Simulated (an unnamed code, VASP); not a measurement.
Two plane-wave programs on CaF2

Contents of INCAR:

```
  PREC = Accurate
  ENCUT = 520
  EDIFF = 1E-7
  ISMEAR = -1
  SIGMA = 0.05
  LREAL = F
  LASPH = T
  NELM = 60
  ALGO = Normal
  ISIF = 2
  LWAVE = F
  LCHARG = F
  GGA = PE
  NBANDS = 19
```

KPOINTS

```
Automatic mesh
0
Gamma
  7 7 9
```

POSCAR

```
CaF2
1.0
    3.7244073223      0.0000000000      0.0000000000
    0.0000000000      3.7244073223      0.0000000000
    0.0000000000      0.0000000000      3.0026055095
Ca F
1 2
Direct
    0.0000000000      0.0000000000      0.5000000000
    0.5000000000      0.0000000000      0.0000000000
    0.0000000000      0.5000000000      0.0000000000
```

File input.yaml:

```yaml
crystal:
  lattice:
    - [3.7244073223, 0.0, 0.0]
    - [0.0, 3.7244073223, 0.0]
    - [0.0, 0.0, 3.0026055095]
  atoms:
    - { symbol: Ca, position: [0.0, 0.0, 0.5] }
    - { symbol: F, position: [0.5, 0.0, 0.0] }
    - { symbol: F, position: [0.0, 0.5, 0.0] }
hamiltonian:
  xc: pbe
  pseudopotentials: { kind: paw }
kpoints:
  mp_grid: { grid: [7, 7, 9] }
scf:
  occupations: { method: fermi_dirac, width: 0.05 }
output:
  forces: true
  stress: true
  eigenvalues: true
```

Change from the starting cell: volume scaled by 0.98.

Alike in both runs: task single point; functional PBE; k mesh 7 × 7 × 9; occupations fermi-dirac, width 0.05 eV; no spin polarisation.

|  | VASP | unnamed code |
| --- | --- | --- |
| version | VASP 6.6.1 | unnamed code |
| potentials or method | VASP PAW PBE potentials, release 64 (Ca_sv, F) | unnamed-code PAW |
| plane-wave cutoff (eV) | 520 | 420 |
| valence electrons in the cell | 24 | 24 |

```tsv
	VASP	unnamed code	unnamed code less VASP
gap on the k mesh at the Fermi level (eV)	5.21	5.22	+0.013
least direct gap on the mesh (eV)	5.75	5.76	+0.013
pressure (GPa)	1.6	1.4	-0.22
largest component of the traceless stress (GPa)	0.15	0.01	-0.143
```

Caveats: an odd mesh through Γ misses points on the zone boundary, where band edges often lie (VASP); odd divisions of the mesh miss points on the zone boundary, where band edges often lie, so the gap on the mesh can be too wide (unnamed code); the pressure holds a Pulay correction of +0.6 GPa for the finite cutoff (unnamed code).

Time and hardware:

- unnamed code: 0.8 s of wall time on 2 threads of an Intel Xeon 6975P-C (Granite Rapids), started by `dft run input.yaml --threads 2 --pin off --max-ram 5120MiB --backend cpu --events-out ev --progress --plain --runs-dir out`.

Each time is that of a single run on a host shared with other jobs, which can slow it. A time includes anything else that the run computed. The unnamed code was a development build.
